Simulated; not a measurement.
Gaps and dielectric constants of crystals without defects

Calculated with a plane-wave PAW code (scalar-relativistic, PAW set soft_2), not measured. Relaxed cells. The gap on the k mesh can miss the band edges; the gap over the zone comes from a search for them. Dielectric tensors: diagonal (one value where isotropic), with the ions clamped and with them free. Semilocal functionals make gaps too small and dielectric constants too large; crystals with a static constant over 60 are left out as too near to an instability.

```json
{"crystal": "LiCaAlF6 (group 163)", "method": "PBE", "k mesh": "6×6×2", "gap on the mesh (eV)": "7.67", "gap over the zone (eV)": "7.67", "ε, ions clamped": "2.0", "ε, static": "6.8 6.8 7.0"}
{"crystal": "SrLiAlF6 (group 163)", "method": "PBE", "k mesh": "6×6×2", "gap on the mesh (eV)": "7.35", "gap over the zone (eV)": "7.33", "ε, ions clamped": "2.0", "ε, static": "7.1"}
{"crystal": "CaF2 (group 225)", "method": "PBE", "k mesh": "6×6×6", "gap on the mesh (eV)": "7.14", "gap over the zone (eV)": "7.14", "ε, ions clamped": "2.3", "ε, static": "8.7"}
{"crystal": "KMgF3 (group 221)", "method": "PBE", "k mesh": "4×4×4", "gap on the mesh (eV)": "6.96", "gap over the zone (eV)": "6.96", "ε, ions clamped": "2.1", "ε, static": "7.2"}
{"crystal": "CsCaF3 (group 221)", "method": "PBE", "k mesh": "4×4×4", "gap on the mesh (eV)": "6.93", "gap over the zone (eV)": "6.93", "ε, ions clamped": "2.3", "ε, static": "9.5"}
{"crystal": "LuF3 (group 164)", "method": "PBE", "k mesh": "6×6×4", "gap on the mesh (eV)": "6.74", "gap over the zone (eV)": "6.74", "ε, ions clamped": "2.4", "ε, static": "15.1 15.1 6.7"}
{"crystal": "BaF2 (group 225)", "method": "PBE", "k mesh": "6×6×6", "gap on the mesh (eV)": "6.75", "gap over the zone (eV)": "6.73", "ε, ions clamped": "2.3", "ε, static": "9.1"}
{"crystal": "ScF3 (group 221)", "method": "PBE", "k mesh": "4×4×4", "gap on the mesh (eV)": "6.14", "gap over the zone (eV)": "6.15", "ε, ions clamped": "2.2", "ε, static": "8.8"}
{"crystal": "YPO4 (group 141)", "method": "PBE", "k mesh": "4×4×4", "gap on the mesh (eV)": "5.94", "gap over the zone (eV)": "5.89", "ε, ions clamped": "3.1 3.1 3.6", "ε, static": "9.2 9.2 10.3"}
{"crystal": "Al2O3 (group 167)", "method": "PBE", "k mesh": "6×6×6", "gap on the mesh (eV)": "5.85", "gap over the zone (eV)": "5.85", "ε, ions clamped": "3.3", "ε, static": "10.2 10.2 12.5"}
```

With the ions clamped the mean dielectric constant rises in the order SrLiAlF6 (group 163) (2.0), LiCaAlF6 (group 163) (2.0), KMgF3 (group 221) (2.1), ScF3 (group 221) (2.2), CaF2 (group 225) (2.3), CsCaF3 (group 221) (2.3), BaF2 (group 225) (2.3), LuF3 (group 164) (2.4), Al2O3 (group 167) (3.3), YPO4 (group 141) (3.3). Crystals with smaller gaps tend to screen more.

Timing: 30 timed runs behind this took 0.72 s to 3.2 min of wall time each (median 9.2 s), on 8 threads of various Arm Neoverse and Intel Xeon processors. For example: PBE cell relaxation (10 runs, 3 to 18 atoms), 0.96 to 26 s each; PBE phonon run (10 runs), 3.1 s to 3.2 min each. Launch command: `dft run input.yaml --threads 8 --pin off --max-ram 14336MiB --backend cpu --events-out ev --progress --plain --runs-dir out`. Each time covers all that its run computed. The hosts were shared with other jobs. The program was a development build.
